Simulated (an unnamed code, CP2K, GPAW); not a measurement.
**TlS: programs and potentials compared**

```
Tl S
1.0
     3.59564    0.00000    0.00000
     0.00000    3.59564    0.00000
     0.00000    0.00000    3.59564
Tl S
1 1
Direct
  0.50000 0.50000 0.50000
  0.00000 0.00000 0.00000
```

The cell comes from a database or a generator and needn't be the stable form of this composition.

Alike in all runs: task single point; functional LDA; k mesh 7 × 7 × 7; occupations gaussian, width 0.1 eV; no spin polarisation; no spin-orbit coupling. LDA stands for any of its common fits. Pressure is positive in compression and, in plane waves, holds the error of the finite cutoff.

| program and potentials | plane-wave cutoff (eV) | notes | pressure (GPa) |
| --- | --- | --- | --- |
| CP2K, GTH_POTENTIALS Tl GTH-PADE-q13, S GTH-PADE-q6; TZVP-MOLOPT-PBE-GTH basis | - | atomic basis | -4.93 |
| unnamed code, all-electron LAPW, scalar-relativistic | - | - | -5.26 |
| GPAW, the program's PAW data sets (release 1.2.1) made for this functional | 600 | - | -5.55 |

The pressure spans -5.55 (GPAW, the program's PAW data sets (release 1.2.1) made for this functional) to -4.93 GPa (CP2K, GTH_POTENTIALS Tl GTH-PADE-q13, S GTH-PADE-q6; TZVP-MOLOPT-PBE-GTH basis), with all-electron results at -5.26. Rows in atomic bases carry the error of their basis and grid, which can be large.

The functional is the same throughout but for its coding, so the spread measures potentials, basis and numerics; runs on potential files found faulty are left out.

Wall times with 2 atoms in the input: LDA single point in the unnamed code, 7.9 s on one thread of Intel Xeon at 2.7 GHz. The times give a sense of scale. The hosts were shared, and the unnamed code was a development build.
